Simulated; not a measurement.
## BaGe2 at several levels of theory

One geometry, relaxed with PBE, and single points on it; plane waves with PAW potentials, scalar-relativistic unless the row names spin-orbit coupling. No spin polarisation. Meshes are on the primitive cell of 6 atoms. Gaps are the least over mesh and band path; pressure is positive in compression. Smearing is Gaussian, 0.10 eV.

```yaml
crystal:
  lattice:
    - [-2.40701, 2.40701, 7.43561]
    - [2.40701, -2.40701, 7.43561]
    - [2.40701, 2.40701, -7.43561]
  atoms:
    - { symbol: Ba, position: [0.00000, 0.00000, 0.00000] }
    - { symbol: Ba, position: [0.75000, 0.25000, 0.50000] }
    - { symbol: Ge, position: [0.41654, 0.41654, 0.00000] }
    - { symbol: Ge, position: [0.16654, 0.66654, 0.50000] }
    - { symbol: Ge, position: [0.33346, 0.83346, 0.50000] }
    - { symbol: Ge, position: [0.58346, 0.58346, 0.00000] }
```

```tsv
level	cutoff (eV)	k mesh	gap (eV)	pressure (GPa)	rough cost with bands (core-min)
PBE	420	10×10×10	0	0.0	4
```

Question: What do r2SCAN, LDA give on the same cell?

Answer:
```
 level cutoff (eV) k mesh gap (eV) pressure (GPa) rough cost with bands (core-min)
r2SCAN          500  10×10×10         0            -0.9                                 7
   LDA          420  10×10×10         0            -3.7                                 6
```

Spin-orbit coupling is left out except in a row that names it, which matters for the bands of heavy elements.

Hardware for the timed runs behind this: one thread of Intel Xeon Platinum 8375C (Ice Lake). The hosts were shared, and the program was a development build.
